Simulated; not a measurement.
**Ag: changes ranked by their effect on the pressure**

```yaml
crystal:
  lattice:
    - [0.00000, 2.04310, 2.04310]
    - [2.04310, 0.00000, 2.04310]
    - [2.04310, 2.04310, 0.00000]
  atoms:
    - { symbol: Ag, position: [0.00000, 0.00000, 0.00000] }
```

The cell is COD entry 9008459, as deposited and not checked against the literature; nothing was relaxed.

Method: DFT, PBE, all-electron LAPW, scalar-relativistic.

Numerical set-up: a Γ-centred 15×15×15 k mesh, Fermi–Dirac smearing of 0.05 eV, basis error target 1 meV/atom, no spin polarisation.

In this reference run the pressure is 4.5 GPa (positive in compression). Each change below is made alone, on the same k mesh, with fractional coordinates held unless an atom is moved; x, y and z are the Cartesian axes.

One change shifts the pressure by +3.9 GPa. Which?
A. equal xy, yz and zx engineering shear strains of +3 %
B. functional r2scan
C. volume scaled by 0.98
D. volume scaled by 1.02
E. volume scaled by 0.99
F. volume scaled by 0.97

F. The others give: volume scaled by 1.02, -2.2 GPa; volume scaled by 0.99, +1.2 GPa; functional r2scan, -3.2 GPa; volume scaled by 0.98, +2.5 GPa; equal xy, yz and zx engineering shear strains of +3 %, +0.4 GPa.

Cost: 7 timed runs behind this took 4.9 to 29 s of wall time each (median 8.2 s), on one thread of Arm Neoverse V1 or Intel Xeon 6975P-C (Granite Rapids), where recorded. Launch command of the longest: `dft run input.yaml --threads 1 --pin off --max-ram 3072MiB --backend cpu --events-out ev --progress --plain --runs-dir out`. Some hosts were shared, so the times are rough. The program was a development build.
